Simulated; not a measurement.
Runs of the program on K. It takes space group Fm-3m (No. 225, cubic). The conventional cell has a = 6.784 Å, b = 6.784 Å, c = 6.784 Å, α = 90.00°, β = 90.00°, γ = 90.00°. This isn't the form of K at room conditions, which is bcc.

```tsv
level	cell	target pressure (GPa)	gap on the mesh (eV)	pressure (GPa)	relaxed volume (Å³/atom)
r2SCAN	relaxed to 5 GPa	5	none	5.0	-
r2SCAN+D4	relaxed	-	none	0.0	75.48
r2SCAN	relaxed	-	none	0.0	76.45
r2SCAN	relaxed to 30 GPa	30	none	30.0	-
r2SCAN+rVV10	relaxed	-	none	0.0	74.54
r2SCAN	relaxed to 10 GPa	10	none	10.0	-
r2SCAN	relaxed to 2 GPa	2	none	2.0	-
r2SCAN	relaxed	0	none	0.0	76.45
r2SCAN	relaxed to 20 GPa	20	none	20.0	-
r2SCAN+D3(BJ)-ATM	relaxed	-	none	0.0	(a)
r2SCAN+D3(BJ)	relaxed	-	none	0.0	73.97
```

Alike in all rows: task relaxation of cell and atoms; potentials or basis built-in PAW; no spin polarisation; k mesh 7 × 7 × 7; cutoff (eV) 500; smearing fermi-dirac 0.05 eV.

**Question.** Fill in the values left out.

**Answer.** (a) 74.23.

Caveats: the plane-wave basis is chosen anew once the cell has moved, so the energies of steps on either side of that aren't comparable; the PAW data sets come from PBE, with cores solved anew for the run's functional, which leaves a small shift of forces and pressure; the volume moved by over 15 % (some runs); pairwise dispersion overbinds metals, which lowers pressure and volume (some runs); the dispersion damping was fitted for another functional or another form of the correction (some runs).

A gap of «none» marks a metal or a gap under the smearing width.

Time and hardware: 11 timed runs behind this took 6.3 to 17 s of wall time each (median 9.8 s), on 2 threads of Arm Neoverse V1. Among them: r2SCAN+D4 cell relaxation, 6.3 s; r2SCAN+D3(BJ) cell relaxation, 6.5 s; r2SCAN cell relaxation (7 runs), 6.6 to 17 s each. Launch command: `dft run input.yaml --threads 2 --pin off --max-ram 5632MiB --backend cpu --events-out ev --progress --plain --runs-dir out`. This isn't a like-for-like benchmark. The hosts were shared with other jobs. The program was a development build.
